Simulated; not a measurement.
Here is a calculation.

The input input.yaml:

```yaml
crystal:
  lattice:
    - [5.1487, 0.0, 0.0]
    - [0.0, 5.2023, 0.0]
    - [-0.8477618041, 0.0, 5.2551587544]
  atoms:
    - { symbol: Zr, position: [0.2762, 0.4603, 0.709] }
    - { symbol: Zr, position: [0.7238, 0.9603, 0.791] }
    - { symbol: Zr, position: [0.7238, 0.5397, 0.291] }
    - { symbol: Zr, position: [0.2762, 0.0397, 0.209] }
    - { symbol: O, position: [0.0694, 0.1685, 0.8463] }
    - { symbol: O, position: [0.9306, 0.6685, 0.6537] }
    - { symbol: O, position: [0.9306, 0.8315, 0.1537] }
    - { symbol: O, position: [0.0694, 0.3315, 0.3463] }
    - { symbol: O, position: [0.449, 0.7441, 0.9792] }
    - { symbol: O, position: [0.551, 0.2441, 0.5208] }
    - { symbol: O, position: [0.551, 0.2559, 0.0208] }
    - { symbol: O, position: [0.449, 0.7559, 0.4792] }
hamiltonian:
  xc: pbe
  pseudopotentials: { kind: paw_fr }
magnetization:
  noncollinear: true
  spin_orbit: true
kpoints:
  mp_grid: { grid: [5, 5, 5] }
  band_path:
    path:
      - [[0.0, 0.0, 0.0], [0.0, 0.0, 0.5], [-0.433986103, 0.0, 0.5714582014], [-0.5, 0.0, 0.5], [-0.5, 0.5, 0.5], [-0.566013897, 0.5, 0.4285417986], [-0.5, 0.5, 0.0], [-0.5, 0.0, 0.0], [-0.566013897, 0.0, 0.4285417986]]
      - [[-0.433986103, 0.5, 0.5714582014], [0.0, 0.5, 0.5], [0.0, 0.5, 0.0]]
      - [[0.0, 0.0, 0.5], [0.0, 0.5, 0.5]]
    npoints: 10
scf:
  occupations: { method: fermi_dirac, width: 0.05 }
  n_extra_bands: 30
output:
  forces: true
  stress: true
  eigenvalues: true
  fatbands: true
```

Potentials or basis: built-in PAW.

Command:

```console
$ dft run input.yaml --threads 4 --pin off --max-ram 11264MiB --backend cpu --events-out ev --progress --plain --runs-dir out
```

(1) Predict the band gap on the k mesh.

(2) What does it give for the band gap along the path?

## Answers

(1) 3.69 eV, indirect (least direct gap 3.75 eV).

(2) 3.67 eV, indirect (least direct gap 3.72 eV).

**Experimental background.**

From “The Role of Oxygen Vacancies in Phase Transition and the Optical Absorption Properties within Nanocrystalline ZrO2”, 2024, pmc:11173411, for a bulk crystal of ZrO2: band gap 5.83 eV (direct).

Measured gap of ZrO2: 5.83 eV (direct; quoted in “The Role of Oxygen Vacancies in Phase Transition and the Optical Absorption Properties within Nanocrystalline ZrO2”, 2024, pmc:11173411). This calculation gives 3.67 eV (-2.16 eV). The value is that of PBE, without temperature or zero-point motion. Semilocal functionals fall short of measured gaps as a rule.

Cost: the PBE band structure with spin-orbit coupling behind this (12 atoms in its input) needed 1.8 min on 4 threads of Intel Xeon 6975P-C (Granite Rapids), with a peak memory of 2.5 GiB. The host was shared with other jobs. The program was a development build.
